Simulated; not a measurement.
# LuSb under changes of volume

One of the cells (28.076 Å³/atom); the others are scaled copies at fixed shape and fractional positions:

```
CELL_PARAMETERS angstrom
0.00000 3.03933 3.03933
3.03933 0.00000 3.03933
3.03933 3.03933 0.00000
ATOMIC_POSITIONS crystal
Lu 0.00000 0.00000 0.00000
Sb 0.50000 0.50000 0.50000
```

The cell is a database's computed one.

| Property | Result |
| --- | --- |
| Program | unnamed code |
| Functional | PBEsol |
| Potentials or basis | built-in PAW |
| Cutoff | 420 eV (not typed: the program's choice for these potentials) |
| k mesh | 8 × 8 × 8 |
| Occupations | fermi-dirac, width 0.05 eV |
| Spin | no spin polarisation |

```tsv
volume (Å³/atom)	energy over the lowest point (meV/atom)	pressure (GPa)
26.391	2.93	1.6
26.953	0.00	0.1
27.514	2.07	-1.3
28.076	8.63	-2.5
28.637	19.30	-3.6
29.199	?	?
29.760	51.32	-5.5
```

Task: What does the run at 29.199 Å³/atom give?

Result: Energy over the lowest point 33.66 meV/atom; pressure -4.6 GPa.

Worked out: A Birch-Murnaghan fit of order 3 (a polynomial in V^(-2/3)) to the other rows has its minimum at 26.99 Å³/atom with B0 = V·E''(V) = 68 GPa and B' = 3.9. It gives 33.65 meV/atom at 29.199 Å³/atom, against the run's 33.66, and -dE/dV = -4.6 GPa, against -4.6.

Energies are extrapolated to zero smearing.

Caveats: the PAW data sets come from PBE, with cores solved anew for the run's functional, which leaves a small shift of forces and pressure.

Timing: 7 timed runs behind this (PBEsol single point; inputs of 2 atoms) took 1.3 to 2 s of wall time each (median 1.4 s), on 2 threads of Arm Neoverse V2. Launch command: `dft run input.yaml --threads 2 --pin off --max-ram 5632MiB --backend cpu --events-out ev --progress --plain --runs-dir out`. The hosts were shared, and the program was a development build.
